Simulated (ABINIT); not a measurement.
Crystal: HfS2.

```
CELL_PARAMETERS angstrom
3.63966 0.00000 0.00000
-1.81983 3.15204 0.00000
0.00000 0.00000 6.05556
ATOMIC_POSITIONS crystal
Hf 0.00000 0.00000 0.00000
S 0.33333 0.66667 0.23605
S 0.66667 0.33333 0.76395
```

The cell is a database's computed one.

Base run:

```yaml
Program: ABINIT 10.8.3 (patched build)
Functional: AM05
Potentials_or_basis: JTH PAW PBE v2.0
Cutoff: 653 eV
k_mesh: 8 × 8 × 5
Occupations: fermi-dirac, width 0.05 eV
Spin: no spin polarisation
```

Its results: band gap on the k mesh 1.15 eV, indirect (least direct gap 1.86 eV); pressure -1.5 GPa; largest force 0.128 eV/Å.

Task: The run is repeated on the same cell with these changes: functional from AM05 to PBE. What comes out?

Result: Band gap on the k mesh 1.22 eV, indirect (least direct gap 1.93 eV); pressure 1.5 GPa; largest force 0.164 eV/Å.

PBE binds less tightly than AM05, so the same cell stands under more pressure.

Caveats: spin-orbit coupling is left out, which moves the levels of the heavy elements; an odd mesh through Γ misses points on the zone boundary, where band edges often lie; this functional lacks dispersion, which binds the layers, so the pressure and a relaxed spacing across them are unreliable; the PAW data sets were made with another functional, which shifts forces and pressure a little (some runs).

Wall-clock times with 3 atoms in the input: PBE single point, 55 s; AM05 single point, 64 s. They ran on one thread of Arm Neoverse V2. Launch command: `abinit run.abi > log 2>&1`. Each time covers all that its run computed. The hosts were shared with other jobs.
